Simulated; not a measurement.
Input for the program (plane-wave DFT, PAW):

```yaml
crystal:
  lattice:
    - [4.112159, 0.0, 0.0]
    - [0.0, 4.154709, 0.0]
    - [-0.117163, 0.0, 5.844617]
  atoms:
    - { symbol: Ag, position: [0.791475, 0.75, 0.760117] }
    - { symbol: Ag, position: [0.208525, 0.25, 0.239883] }
    - { symbol: Br, position: [0.276868, 0.25, 0.744595] }
    - { symbol: Br, position: [0.7144321145, 0.7435904055, 0.2542500911] }
basis:
  ecutwfc: 420
kpoints:
  mp_grid: { grid: [10, 10, 6] }
hamiltonian:
  xc: pbe
scf:
  occupations: { method: gaussian, width: 0.05 }
output:
  forces: true
  stress: true
  eigenvalues: true
```

Command:
```bash
dft run input.yaml --threads 1 --pin off --max-ram 1331MiB --backend cpu --events-out ev --progress --plain --runs-dir out
```

These are results of DFT PBE, scalar-relativistic, plane waves, PAW, not measurements.

Abridged output (iterations and final results):

```
SCF iter   1: F=—  HF=-20748.710579 eV  |F-HF|=—  |Δ(HF+E_count)|=         —  Δρ=3.91e-4  dr2=1.49e-4  ethr=1.77e-3  ⟨swp⟩=6.2  Hψ=39555  notcnv=0
SCF iter   2: F=—  HF=-20748.712707 eV  |F-HF|=—  |Δ(HF+E_count)|=   2.13e-3  Δρ=2.90e-4  dr2=7.46e-5  ethr=2.87e-7  ⟨swp⟩=4.1  Hψ=28893  notcnv=0  defer=19
SCF iter   3: F=—  HF=-20748.712746 eV  |F-HF|=—  |Δ(HF+E_count)|=   3.91e-5  Δρ=1.11e-4  dr2=1.36e-5  ethr=1.43e-7  ⟨swp⟩=2.0  Hψ=14059  notcnv=0  defer=13
automatic band count: iteration 3 solves 31 bands in place of 32: the levels show a gap, and the empty bands left out lie too high to hold charge; the band table lists the bands solved (type scf.n_extra_bands for more)
SCF iter   4: F=—  HF=-20748.712758 eV  |F-HF|=—  |Δ(HF+E_count)|=   1.21e-5  Δρ=3.35e-5  dr2=1.04e-6  ethr=2.62e-8  ⟨swp⟩=2.0  Hψ=14645  notcnv=0  defer=13
SCF iter   5: F=—  HF=-20748.712759 eV  |F-HF|=—  |Δ(HF+E_count)|=   1.67e-7  Δρ=1.27e-5  dr2=1.82e-7  ethr=2.00e-9  ⟨swp⟩=2.4  Hψ=12985  notcnv=0  defer=13
SCF iter   6: F=-20748.712759 eV  HF=-20748.712759 eV  |F-HF|=4.48e-9  |Δ(HF+E_count)|=   6.35e-8  Δρ=3.85e-6  dr2=1.39e-8  ethr=1.92e-10  ⟨swp⟩=8.2  Hψ=40166  notcnv=0
SCF 1 converged in 6 iterations: F = -20748.712759 eV  dr2 = 1.39e-8
SCF converged after 6 iterations
Free energy (F): -20748.712759 eV
Harris-Foulkes:  -20748.712759 eV  (|F-HF|=4.48e-9)
Internal energy: -20748.712759 eV  (E = F + TS)
E sigma→0 (E₀):  -20748.712759 eV
Fermi energy:    7.648117 eV
--- Per-component energies (eV) ---
  E_band       = -758.645260
  E_kinetic    = 1321.370625
  E_local      = -6815.595404  (includes V_loc(G=0)·N_el)
  E_nonlocal   = 307.851470
  E_hartree    = 2977.500887
  E_xc         = -893.906748
  E_vxc        = -670.482484  (∫ρ·V_xc dr)
  E_paw        = -12304.334330  (= ΣΔE_a)
  E_vpaw       = -856.785638  (= ΣTr[D̂ρ^β])
  E_aug_tail   = 0.000622  (compensation charges beyond the density's cutoff)
  E_ewald      = -5341.599880
  E_smearing   =  0.000000  (= −TS)
--- Forces (eV/Å), atoms counted from 1 ---
  atom   1  Ag    -0.04477821     0.00389677    -0.02727594
  atom   2  Ag     0.01885158    -0.02397154     0.02582941
  atom   3  Br    -0.06490589    -0.01693048     0.02588569
  atom   4  Br     0.09082860     0.03700128    -0.02443898
--- Stress (GPa, compression-positive) ---
       -0.154801      -0.003748       0.058445
       -0.003748      -0.207357      -0.000749
        0.058445      -0.000749      -0.197182
  P = ⅓ Tr σ = -0.1864 GPa (-1.864 kbar)
--- Band table (eV; the first three rows and the last of 304) ---
  k-point 0: bands = ["-82.6119", "-82.6111", "-46.1446", "-46.1431", "-46.1424", "-46.1413", "-46.1412", "-46.1402", "-7.4188", "-6.9985", "3.4204", "4.4811", "4.5252", "4.6467", "4.7018", "4.7377", "4.7770", "4.7977", "4.8405", "4.9136", "5.0186", "5.0395", "5.0904", "5.6261", "5.6968", "5.8136", "7.9760", "9.0863", "14.4609", "15.8502", "17.0616"]
  k-point 1: bands = ["-82.6119", "-82.6111", "-46.1445", "-46.1431", "-46.1424", "-46.1414", "-46.1412", "-46.1402", "-7.3875", "-7.0225", "3.2914", "4.2567", "4.4976", "4.5745", "4.6052", "4.6548", "4.7187", "4.7854", "4.8477", "4.9043", "5.1104", "5.2107", "5.2173", "5.6473", "5.7110", "5.8518", "8.5340", "9.3416", "14.5436", "15.4153", "16.5371"]
  k-point 2: bands = ["-82.6119", "-82.6111", "-46.1445", "-46.1432", "-46.1423", "-46.1414", "-46.1412", "-46.1403", "-7.3040", "-7.0915", "3.1568", "3.6906", "4.4706", "4.4869", "4.5422", "4.5733", "4.6561", "4.7828", "4.8054", "4.8550", "5.3424", "5.4057", "5.5112", "5.6706", "5.6951", "5.8838", "9.6685", "10.0094", "14.4465", "14.7981", "15.1697"]
  k-point 303: bands = ["-82.6119", "-82.6111", "-46.1446", "-46.1438", "-46.1427", "-46.1420", "-46.1413", "-46.1406", "-6.9824", "-6.9767", "3.4715", "3.4791", "3.6916", "3.7104", "3.8091", "3.8161", "5.0414", "5.0625", "5.0849", "5.0858", "5.0937", "5.1046", "5.2795", "5.2880", "5.8958", "5.9224", "10.8991", "10.9087", "14.4090", "14.4221", "14.9658"]
```

The calculation finished and met its thresholds.

Timing: the PBE single point behind this (4 atoms in its input) took 37 s (wall time) on one thread (processor not recorded). The program was a development build.
